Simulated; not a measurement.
Structure relaxation of Rb6O

Computed with DFT PBE, scalar-relativistic, plane waves, PAW. Cutoff 420 eV, Γ-centred k mesh, Gaussian smearing, no spin polarisation in the final step.

This is the end of a relaxation of cell and atoms.

```yaml
crystal:
  lattice:
    - [8.46581, 0.00000, 0.00000]
    - [-4.23290, 7.33160, 0.00000]
    - [0.00000, 0.00000, 30.57706]
  atoms:
    - { symbol: Rb, position: [0.38709, 0.06877, 0.63867] }
    - { symbol: Rb, position: [0.31832, 0.38709, 0.13867] }
    - { symbol: Rb, position: [0.06877, 0.68168, 0.13867] }
    - { symbol: Rb, position: [0.93123, 0.31832, 0.63867] }
    - { symbol: Rb, position: [0.68168, 0.61291, 0.63867] }
    - { symbol: Rb, position: [0.61291, 0.93123, 0.13867] }
    - { symbol: Rb, position: [0.61291, 0.93123, 0.36133] }
    - { symbol: Rb, position: [0.68168, 0.61291, 0.86133] }
    - { symbol: Rb, position: [0.93123, 0.31832, 0.86133] }
    - { symbol: Rb, position: [0.06877, 0.68168, 0.36133] }
    - { symbol: Rb, position: [0.31832, 0.38709, 0.36133] }
    - { symbol: Rb, position: [0.38709, 0.06877, 0.86133] }
    - { symbol: Rb, position: [0.42581, 0.34442, 0.75000] }
    - { symbol: Rb, position: [0.08138, 0.42581, 0.25000] }
    - { symbol: Rb, position: [0.34442, 0.91862, 0.25000] }
    - { symbol: Rb, position: [0.65558, 0.08138, 0.75000] }
    - { symbol: Rb, position: [0.91862, 0.57419, 0.75000] }
    - { symbol: Rb, position: [0.57419, 0.65558, 0.25000] }
    - { symbol: Rb, position: [0.00000, 0.00000, 0.50000] }
    - { symbol: Rb, position: [0.00000, 0.00000, 0.00000] }
    - { symbol: Rb, position: [0.66667, 0.33333, 0.48448] }
    - { symbol: Rb, position: [0.33333, 0.66667, 0.98448] }
    - { symbol: Rb, position: [0.33333, 0.66667, 0.51552] }
    - { symbol: Rb, position: [0.66667, 0.33333, 0.01552] }
    - { symbol: O, position: [0.66667, 0.33333, 0.68633] }
    - { symbol: O, position: [0.33333, 0.66667, 0.18633] }
    - { symbol: O, position: [0.33333, 0.66667, 0.31367] }
    - { symbol: O, position: [0.66667, 0.33333, 0.81367] }
```

The zero of energy is the elements' standard structures at the same level (O₂ as a molecule); no fitted shifts are applied.

What space group does it have?

P6_3/m (No. 176). Conventional cell: a = 8.466 Å, c = 30.577 Å. Around Rb on Wyckoff site i (12 atoms of the primitive cell) lie 1 O at 2.73 Å; Rb on Wyckoff site h (6 atoms of the primitive cell) has 2 O at 2.85 Å; around Rb on Wyckoff site b (2 atoms of the primitive cell) lie 6 Rb at 4.91 Å and 6 Rb at 5.21 Å; Rb on Wyckoff site f (4 atoms of the primitive cell) is coordinated by 12 Rb at 4.91–5.25 Å.

What is its formation energy per atom?

-0.42 eV/atom.

Is it a metal?

Yes, bands cross the Fermi level on the 6×6×2 mesh.

The final run used a 6×6×2 mesh on its 28-atom cell and 0.10 eV smearing. The k mesh leaves about 4 meV/atom of noise in metals.

Cost: 2 runs of about 47 core-minutes in all, on Arm Neoverse V1 (shared hosts).